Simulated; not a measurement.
Level of theory: DFT, PBE, PAW with the program's default frozen-core files, scalar-relativistic.

Each compound is held at the geometry listed; prototypes and MP cells needn't be known phases (conventional cell, sites, settings):

CdS: P6_3mc, a = 4.20 Å, b = 4.20 Å, c = 6.83 Å, α = 90.00°, β = 90.00°, γ = 120.00°; Cd 2b (0.333 0.667 0.000), S 2b (0.333 0.667 0.376); wurtzite type, relaxed by us; 11×11×6 k mesh, smearing 0.05 eV, no spin
CdTe: P6_3mc, a = 4.63 Å, b = 4.63 Å, c = 7.60 Å, α = 90.00°, β = 90.00°, γ = 120.00°; Cd 2b (0.333 0.667 0.000), Te 2b (0.333 0.667 0.375); MP-relaxed cell mp-12779; 8×8×4 k mesh, smearing 0.01 eV, no spin
CdSe: P6_3mc, a = 4.30 Å, b = 4.30 Å, c = 7.02 Å, α = 90.00°, β = 90.00°, γ = 120.00°; Cd 2b (0.667 0.333 0.000), Se 2b (0.667 0.333 0.375); COD 9011664, reported, may be off; 7×7×4 k mesh, smearing 0.02 eV, no spin
CdO: P6_3mc, a = 3.67 Å, b = 3.67 Å, c = 5.80 Å, α = 90.00°, β = 90.00°, γ = 120.00°; Cd 2b (0.333 0.667 0.995), O 2b (0.333 0.667 0.381); wurtzite type, relaxed by us; 12×12×7 k mesh, smearing 0.03 eV, no spin
Sr2CdPt2: Immm, a = 4.56 Å, b = 5.94 Å, c = 9.19 Å, α = 90.00°, β = 90.00°, γ = 90.00°; Sr 4j (0.000 0.500 0.200), Cd 2a (0.000 0.000 0.000), Pt 4h (0.500 0.730 0.000); COD 2241454, measured; 6×8×9 k mesh, smearing 0.08 eV, no spin

Semilocal functionals give too small gaps and can close them; gaps under 0.4 eV may also close off the mesh.

No spin–orbit coupling, which matters for the heavy atoms here.

The table gives the Bader charge on Cd.

```
       compound   charge      gap
   CdS (P6_3mc)  +0.86 e  1.11 eV
  CdTe (P6_3mc)  +0.52 e  0.69 eV
  CdSe (P6_3mc)  +0.72 e  0.67 eV
   CdO (P6_3mc)  +1.13 e     none
Sr2CdPt2 (Immm)  -0.06 e     none
```

Timing: 5 timed runs behind this (inputs of 4 to 5 atoms) took 51 to 69 s of wall time each (median 63 s), on 1 to 2 threads of AMD EPYC 7R43 (Zen 3) or Arm Neoverse V1 (where recorded). Launch command of the longest: `dft run input.yaml --threads 1 --pin off --max-ram 4096MiB --backend cpu --events-out ev --progress --plain --runs-dir out`. Some hosts were shared, and the program was a development build.
